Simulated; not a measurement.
Bi2Se3 (Paraguanajuatite):

```
CELL_PARAMETERS angstrom
2.07150 1.19598 9.54533
-2.07150 1.19598 9.54533
0.00000 -2.39196 9.54533
ATOMIC_POSITIONS crystal
Bi 0.59920 0.59920 0.59920
Bi 0.40080 0.40080 0.40080
Se 0.78830 0.78830 0.78830
Se 0.21170 0.21170 0.21170
Se 0.00000 0.00000 0.00000
```

```yaml
Program: an electronic-structure code
Task: relaxation of cell and atoms
Functional: RPBE
Potentials_or_basis: built-in PAW
Cutoff: "420 eV (not typed: the program's choice for these potentials)"
k_mesh: 8 × 8 × 8
Occupations: fermi-dirac, width 0.05 eV
Spin: no spin polarisation
```

At the start: volume 28.38 Å³/atom.

**Question.** Where does the relaxation end?

**Answer.** It ends after 14 steps and the volume is 37.20 Å³/atom (+31.1 %); space group R-3m (No. 166, to 0.05 Å).

The path:
```tsv
step	energy change (eV)	largest force (eV/Å)	volume (Å³)
1	0.0000	0.1607	141.89
2	-0.1292	0.4894	162.89
3	-0.2221	0.0997	163.16
4	-0.2560	0.0929	164.34
5	-0.2752	0.0230	169.15
6	-0.2773	0.0421	171.86
7	-0.2775	0.0087	172.08
8	-0.2905	0.0099	172.08
9	-0.2973	0.0098	175.44
10	-0.3026	0.0132	181.64
11	-0.3030	0.0311	185.01
12	-0.3032	0.0021	185.07
13	-0.3032	0.0008	185.98
14	-0.3046	0.0005	185.98
```

Final structure:
```cif
data_structure
_symmetry_space_group_name_H-M 'P 1'
_symmetry_Int_Tables_number 1
_cell_length_a 12.2306
_cell_length_b 12.2306
_cell_length_c 12.2306
_cell_angle_alpha 19.932
_cell_angle_beta 19.932
_cell_angle_gamma 19.932
_cell_volume 185.98
loop_
_atom_site_label
_atom_site_type_symbol
_atom_site_fract_x
_atom_site_fract_y
_atom_site_fract_z
_atom_site_occupancy
Bi1 Bi 0.61187 0.61187 0.61187 1
Bi2 Bi 0.38813 0.38813 0.38813 1
Se1 Se 0.76483 0.76483 0.76483 1
Se2 Se 0.23517 0.23517 0.23517 1
Se3 Se 0.00000 0.00000 0.00000 1
```

Caveat: the volume moved by over 15 %; the plane-wave basis is chosen anew once the cell has moved, so the energies of steps on either side of that aren't comparable; the volume moved by +31 % from the deposited cell, more than functionals usually miss; the PAW data sets come from PBE, with cores solved anew for the run's functional, which leaves a small shift of forces and pressure.

The RPBE cell relaxation behind this (5 atoms in its input) took 3.2 min of wall time on 2 threads of Arm Neoverse V1, with a peak memory of 0.72 GiB. Launch command: `dft run input.yaml --threads 2 --pin off --max-ram 5120MiB --backend cpu --events-out ev --progress --plain --runs-dir out`. The host was shared, so the time is rough. The program was a development build.
